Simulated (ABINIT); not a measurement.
Runs of ABINIT 10.8.3 (patched build) on PIr2. The structure is cubic, space group Fm-3m (No. 225). Conventional cell: a = 5.535 Å, b = 5.535 Å, c = 5.535 Å, α = 90.00°, β = 90.00°, γ = 90.00°. Around Ir (site symmetry -43m) lie 4 P at 2.40 Å. P (site symmetry m-3m) is surrounded by 8 Ir at 2.40 Å. 

```csv
task,level,potentials or basis,k mesh,cutoff (eV),fine-grid cutoff,mesh quality,gap on the mesh (eV),pressure (GPa),V0 of scaled cells (Å³/atom),B0 (GPa)
equation of state,RPBE,JTH PAW PBE v2.0,8 × 8 × 8,544,1088.46 eV,not flagged,-,-,14.70,268
single point,PBE,JTH PAW PBE v2.0,5 × 5 × 5,544,1088.46 eV,coarse,none,(a),-,-
equation of state,LDA,JTH PAW LDA v2.0,8 × 8 × 8,544,1088.46 eV,not flagged,-,-,(b),319
single point,LDA,JTH PAW LDA v2.0,5 × 5 × 5,544,1088.46 eV,coarse,none,-5.0,-,-
equation of state,WC,JTH PAW PBE v2.0,8 × 8 × 8,544,1088.46 eV,not flagged,-,-,14.25,300
single point,LDA,JTH PAW LDA v2.0,10 × 10 × 10,544,1088.46 eV,not flagged,none,-5.3,-,-
band structure,PBE,JTH PAW PBE v2.0,8 × 8 × 8,544,1088.46 eV,not flagged,none,8.3,-,-
equation of state,PBE,JTH PAW PBE v2.0,8 × 8 × 8,408,816.342 eV,not flagged,-,-,14.56,278
band structure,AM05,JTH PAW PBE v2.0,8 × 8 × 8,544,1088.46 eV,not flagged,none,-2.0,-,-
```

Alike in all rows: no spin polarisation; cell as given; smearing fermi-dirac 0.05 eV.

Question: Estimate the missing entries.

Answer: (a) 8.4; (b) 13.90.

Caveats: some runs use coarse meshes; pressures at fixed basis lie under the slope of the energies (some runs); the PAW data sets were made with another functional, which shifts forces and pressure a little (some runs); spin-orbit coupling is left out, which moves the levels of the heavy elements (some runs).

A k mesh can miss the band edges, and the runs leave out spin-orbit coupling on Ir.

A gap of «none» marks a metal or a gap under the smearing width.

Time and hardware: 9 timed runs behind this (inputs of 3 atoms) took 11 s to 3.2 min of wall time each (median 1.8 min), on one thread of Arm Neoverse V1. For example: PBE single point, 14 s; LDA single point (2 runs), 11 to 53 s each; AM05 band structure, 1.8 min; PBE equation of state, 2.3 min; WC equation of state, 3.2 min; RPBE equation of state, 3.2 min. Launch command: `abinit run.abi > log 2>&1`. Each time covers all that its run computed. The hosts were shared, so the times are rough.
